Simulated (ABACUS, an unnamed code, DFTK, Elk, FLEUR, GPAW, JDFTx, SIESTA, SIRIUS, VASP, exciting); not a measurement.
# ZrC: programs and potentials compared

```
Zr C
1.0
     0.00000    2.36500    2.36500
     2.36500    0.00000    2.36500
     2.36500    2.36500    0.00000
Zr C
1 1
Direct
  0.50000 0.50000 0.50000
  0.00000 0.00000 0.00000
```

Alike in all runs: task equation of state; functional PBEsol; k mesh 10 × 10 × 10; occupations fermi-dirac, width 0.05 eV; no spin polarisation; no spin-orbit coupling.

| program and potentials | plane-wave cutoff (eV) | notes | equilibrium volume (Å³/atom) | bulk modulus (GPa) |
| --- | --- | --- | --- | --- |
| ABACUS, PseudoDojo NC SR 0.4.1 PBEsol standard, plane waves | 1116 | - | 12.74 | 235.6 |
| JDFTx, PseudoDojo-SR-PBEsol-0.4.1-standard with smoothed tails | 1116 | - | 12.74 | 235.5 |
| unnamed code, all-electron LAPW, scalar-relativistic | - | - | 12.73 | 235.8 |
| exciting, all-electron LAPW+lo, shipped species files, valence relativity iora* | - | - | 12.73 | 237.0 |
| Elk, all-electron APW+lo, large basis | - | - | 12.73 | 235.9 |
| SIRIUS, PseudoDojo 0.4.1 PBEsol standard (scalar relativistic) | 1127 | - | 12.74 | 235.6 |
| SIESTA, files PseudoDojo sr-pbesol-0.4.1-standard, DZP (energy shift 0.003 Ry; two zetas on semicore shells) | - | atomic basis | 12.85 | 237.3 |
| VASP, PBE PAW files C, Zr_sv, 520 eV | 520 | potentials made for PBE | 12.75 | 235.3 |
| DFTK, PseudoDojo SR PBEsol 0.4.1 standard (PBEsol) | 1116 | - | 12.74 | 235.6 |
| GPAW, PAW data sets generated for this functional | 800 | - | 12.68 | 236.3 |
| FLEUR, all-electron, FLAPW | - | - | 12.73 | 236.1 |

The equilibrium volume spans 12.68 (GPAW, PAW data sets generated for this functional) to 12.85 Å³/atom (SIESTA, files PseudoDojo sr-pbesol-0.4.1-standard, DZP (energy shift 0.003 Ry; two zetas on semicore shells)), with all-electron results at 12.73. The bulk modulus spans 235.3 (VASP, PBE PAW files C, Zr_sv, 520 eV) to 237.3 GPa (SIESTA, files PseudoDojo sr-pbesol-0.4.1-standard, DZP (energy shift 0.003 Ry; two zetas on semicore shells)), with all-electron results at 235.8 to 237.0. Rows in atomic bases carry the error of their basis and grid, which can be large.

The functional is the same throughout but for its coding, so the spread measures potentials, basis and numerics; runs on potential files found faulty are left out.

Cost (inputs of 2 atoms), wall time: PBEsol equation of state in the unnamed code, 37 s on one thread. Time covers all that its run computed. The hosts were shared, and the unnamed code was a development build.
